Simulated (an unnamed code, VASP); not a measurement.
This is a calculation of SnS for VASP 6.6.1.

File INCAR:

```
PREC = Accurate
ENCUT = 520
EDIFF = 1E-7
ISMEAR = -1
SIGMA = 0.05
LREAL = F
LASPH = T
NELM = 80
ALGO = Normal
ISIF = 2
LWAVE = F
LCHARG = F
GGA = PE
NBANDS = 17
```

Contents of KPOINTS:

```
regular mesh
0
Gamma
  7 7 7
```

POSCAR

```
SnS
1.0
    0.0000000000      3.2651420000      3.2651420000
    3.2651420000      0.0000000000      3.2651420000
    3.2651420000      3.2651420000      0.0000000000
Sn S
1 1
Direct
    0.0000000000      0.0000000000      0.0000000000
    0.2500000000      0.2500000000      0.2500000000
```

Potentials or basis: VASP PAW PBE potentials, release 64 (Sn_d, S).

Run with:

```bash
$ cat potpaw_PBE.64/Sn_d/POTCAR potpaw_PBE.64/S/POTCAR > POTCAR
$ mpirun -np 1 vasp_std > vasp.out
```

Set up the same calculation for the unnamed code. Potentials there: unnamed-code PAW.

As run (the cutoff follows the program's own potentials):

File input.yaml:

```yaml
crystal:
  lattice:
    - [0.0, 3.265142, 3.265142]
    - [3.265142, 0.0, 3.265142]
    - [3.265142, 3.265142, 0.0]
  atoms:
    - { symbol: Sn, position: [0.0, 0.0, 0.0] }
    - { symbol: S, position: [0.25, 0.25, 0.25] }
hamiltonian:
  xc: pbe
  pseudopotentials: { kind: paw }
kpoints:
  mp_grid: { grid: [7, 7, 7] }
scf:
  occupations: { method: fermi_dirac, width: 0.05 }
output:
  forces: true
  stress: true
  eigenvalues: true
```

Potentials or basis: unnamed-code PAW.

Run with:

```console
$ dft run input.yaml --threads 2 --pin off --max-ram 5120MiB --backend cpu --events-out ev --progress --plain --runs-dir out
```

Both were run:

|  | VASP | unnamed code | unnamed code less VASP |
| --- | --- | --- | --- |
| gap on the k mesh at the Fermi level (eV) | 0.40 | 0.40 | -0.001 |
| least direct gap on the mesh (eV) | 0.81 | 0.81 | -0.001 |
| pressure (GPa) | -0.1 | -0.1 | +0.04 |

The functional is the same, so the differences come from potentials, cutoffs and numerics.

Caveats: spin-orbit coupling is left out, which moves the levels of the heavy elements; an odd mesh through Γ misses points on the zone boundary, where band edges often lie (VASP); odd divisions of the mesh miss points on the zone boundary, where band edges often lie, so the gap on the mesh can be too wide (unnamed code).

Run times:

|  | VASP | unnamed code |
| --- | --- | --- |
| wall time | not given | 1.4 s |
| run on | 1 core | 2 threads |
| processor | AMD EPYC 7R43 (Zen 3) | Arm Neoverse V1 |
| launch command | `mpirun -np 1 vasp_std > vasp.out` | `dft run input.yaml --threads 2 --pin off --max-ram 5120MiB --backend cpu --events-out ev --progress --plain --runs-dir out` |

Each time is that of a single run on a shared host, so it is rough. A time includes anything else that the run computed. The unnamed code was a development build. These times show the scale of the cost.
